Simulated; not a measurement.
Input of a run:

The input input.yaml:

```yaml
crystal:
  lattice:
    - [2.1534146819, 1.2432745463, 3.5737473948]
    - [-2.1534146819, 1.2432745463, 3.5737473948]
    - [0.0, -2.4865490925, 3.5737473948]
  atoms:
    - { symbol: Sb, position: [0.5, 0.5, 0.5], spin: 0.501, spin_axis: [0.289, 0.289, 0.289] }
    - { symbol: Sn, position: [0.0, 0.0, 0.0] }
hamiltonian:
  xc: pbesol
  pseudopotentials: { kind: paw, partial_waves: polarizable }
  dispersion: d3bj
magnetization:
  noncollinear: true
  spin_orbit: false
kpoints:
  mp_grid: { grid: [8, 8, 8] }
scf:
  occupations: { method: methfessel_paxton, width: 0.1 }
output:
  forces: true
  stress: true
  eigenvalues: true
```

Potentials or basis: built-in PAW polarizable.

Launch:

```console
$ dft run input.yaml --threads 1 --pin off --max-ram 2560MiB --backend cpu --events-out ev --progress --plain --runs-dir out
```

Q: Estimate the net moment.

A: 0.00 μB per cell.

Q: Predict the absolute moment.

A: 0.00 μB per cell.

Moments on the atoms (μB; x, y, z):
```
Sb  0.00 0.00 0.00
Sn  0.00 0.00 0.00
```

Caveat: the starting moments weren't kept. The run has no spin-orbit coupling, so splittings on Sb are missing.

Timing: the PBEsol+D3(BJ) single point behind this (2 atoms in its input) took 32 s on one thread of Arm Neoverse V1, with a peak memory of 0.59 GiB. The host was shared, so the time is rough. The program was a development build.
